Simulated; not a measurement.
## Two states of LiTiS2

```
Ti S Li
1.0
     1.68233    2.91388    0.00000
     5.04698   -2.91388    0.00000
     0.00000    0.00000    5.62658
Ti S Li
2 4 2
Direct
  0.00000 0.00000 0.00000
  0.50000 0.50000 0.00000
  0.00000 0.33330 0.25000
  0.50000 0.83330 0.25000
  0.00000 0.66670 0.75000
  0.50000 0.16670 0.75000
  0.00000 0.00000 0.50000
  0.50000 0.50000 0.50000
```

Single point with PBE, with U_eff = 4.58 eV on Ti d (all-electron-ortho-atomic projectors). Cutoff 420 eV, PAW datasets, 5×3×3 Γ-centred k mesh, fermi-dirac filling (width 0.1 eV).

State A: Ti1 up, Ti2 down (collinear spin). State B: Ti1 up, Ti2 up (collinear spin).

Task: Compare the two self-consistent states.

Result: State B is lower by 1.2 meV an atom at zero smearing.

| state | free energy (meV/atom) | largest moment in a small sphere (μB) | net moment (μB/cell) | gap on mesh (eV) | pressure (GPa) | largest force (eV/Å) |
| --- | --- | --- | --- | --- | --- | --- |
| A | 1.2 | 0.74 | 0.00 | 1.61 | 24.5 | 0.79 |
| B | 0.0 | 0.78 | 2.00 | 1.43 | 24.5 | 0.80 |

Origin: a database entry at a rescaled volume. Caveats: the state breaks the symmetry of the cell; atoms or cell far from equilibrium; the mesh misses a band edge that the path finds; an odd or shifted mesh can miss the band edges, so this level's true gap may be smaller.

Of two timed runs behind this (inputs of 8 atoms), the shorter took 2.1 min of wall time and the longer 3.2 min, on one thread (processor not recorded). The program was a development build.
